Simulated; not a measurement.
The system is TaRu.

```
Ta Ru
1.0
     1.65412   -2.34161    0.00000
     1.65412    2.34161    0.00000
     0.00000    0.00000    4.16242
Ta Ru
1 1
Direct
  0.50000 0.50000 0.50000
  0.00000 0.00000 0.00000
```

The cell comes from a database or a generator and needn't be the stable form of this composition.

| Item | Value |
| --- | --- |
| Program | unnamed code |
| Task | relaxation of cell and atoms |
| Functional | HSE03 |
| Potentials or basis | built-in PAW |
| Cutoff | 420 eV (not typed: the program's choice for these potentials) |
| k mesh | 5 × 5 × 4 |
| Occupations | fermi-dirac, width 0.05 eV |
| Spin | no spin polarisation |

At the start: volume 16.12 Å³/atom.

Problem. Where does the relaxation end?

Solution. It ends after 17 steps and the volume is 15.66 Å³/atom (-2.9 %); space group P4/mmm (No. 123, to 0.05 Å).

Step by step:
| step | energy change (eV) | largest force (eV/Å) | volume (Å³) |
| --- | --- | --- | --- |
| 1 | 0.0000 | 0.0000 | 32.24 |
| 2 | -0.0246 | 0.0000 | 31.59 |
| 3 | -0.0532 | 0.0000 | 31.23 |
| 4 | -0.1060 | 0.0000 | 30.86 |
| 5 | -0.1847 | 0.0000 | 30.45 |
| 6 | -0.3093 | 0.0000 | 30.44 |
| 7 | -0.4505 | 0.0000 | 31.16 |
| 8 | -0.5175 | 0.0000 | 30.88 |
| 9 | -0.5248 | 0.0000 | 31.03 |
| 10 | -0.5253 | 0.0000 | 31.04 |
| 11 | -0.5253 | 0.0000 | 31.04 |
| 12 | -0.5797 | 0.0000 | 31.04 |
| 13 | -0.5943 | 0.0000 | 31.29 |
| 14 | -0.6013 | 0.0000 | 31.27 |
| 15 | -0.6014 | 0.0000 | 31.35 |
| 16 | -0.6015 | 0.0000 | 31.32 |
| 17 | -0.6017 | 0.0000 | 31.32 |

Final structure:
```cif
data_structure
_symmetry_space_group_name_H-M 'P 1'
_symmetry_Int_Tables_number 1
_cell_length_a 3.0307
_cell_length_b 3.0307
_cell_length_c 3.4096
_cell_angle_alpha 90.000
_cell_angle_beta 90.000
_cell_angle_gamma 90.007
_cell_volume 31.32
loop_
_atom_site_label
_atom_site_type_symbol
_atom_site_fract_x
_atom_site_fract_y
_atom_site_fract_z
_atom_site_occupancy
Ta1 Ta 0.50000 0.50000 0.50000 1
Ru1 Ru 0.00000 0.00000 0.00000 1
```

Caveat: the k mesh is coarse (spacing up to 0.47 Å⁻¹), so the values aren't converged, least of all with exact exchange; the plane-wave basis is chosen anew once the cell has moved, so the energies of steps on either side of that aren't comparable; the PAW data sets come from PBE, with cores solved anew for the run's functional, which leaves a small shift of forces and pressure.
